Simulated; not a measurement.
## Two runs on HgPt

The cell comes from COD entry 1523215, which wasn't checked; take it as a given geometry. The listed cell was then made from it by scaling, straining or moving an atom.

First run: DFT, PBE, all-electron PAW with datasets made for the crystal, scalar-relativistic.

Command: `dft run input.yaml --threads 1 --pin off --max-ram 2048MiB --backend cpu --events-out ev --progress --plain --runs-dir out` The run took 56 s on 1 thread of Arm Neoverse V1, with other jobs on the host, peak memory 0.99 GiB.

```yaml
crystal:
  lattice:
    - [2.971, -0.02971, -0.02971]
    - [-0.02971, 2.971, -0.02971]
    - [-0.03825, -0.03825, 3.825]
  atoms:
    - { symbol: Hg, position: [0.0, 0.0, 0.0] }
    - { symbol: Pt, position: [0.5, 0.5, 0.5] }
kpoints:
  mp_grid: { grid: [12, 12, 10] }
scf:
  occupations: { method: fermi_dirac, width: 0.03 }
hamiltonian:
  xc: pbe
  pseudopotentials: { kind: all_electron, datasets: crystal }
output:
  forces: true
  stress: true
  eigenvalues: true
  efg: { contact_densities: true }
```

Result: converged; pressure 12.18 GPa; no gap on the k mesh; 10 SCF iterations.

No spin–orbit coupling, which matters for the heavy atoms here.

The input is then changed:

```diff
@@ -14,4 +14,5 @@
   xc: pbe
   pseudopotentials: { kind: all_electron, datasets: crystal }
+  hubbard: { sites: [{ species: Pt, l: d, u_eff: 4.0 }], double_counting: amf }
 output:
   forces: true
```

Problem. Predict the outcome of the changed run.

Solution. It was refused before any iteration. The program says:
```
Error: 2 input errors — fix all and re-run
  2. hamiltonian.pseudopotentials.datasets: crystal with hamiltonian.hubbard without hamiltonian.hubbard.projectors: augmentation-sphere — beside datasets made for the crystal a Hubbard term projects on shells inside the augmentation spheres: set hamiltonian.hubbard.projectors: augmentation-sphere, with a U that was fitted under it, at the same cutoff radius
```
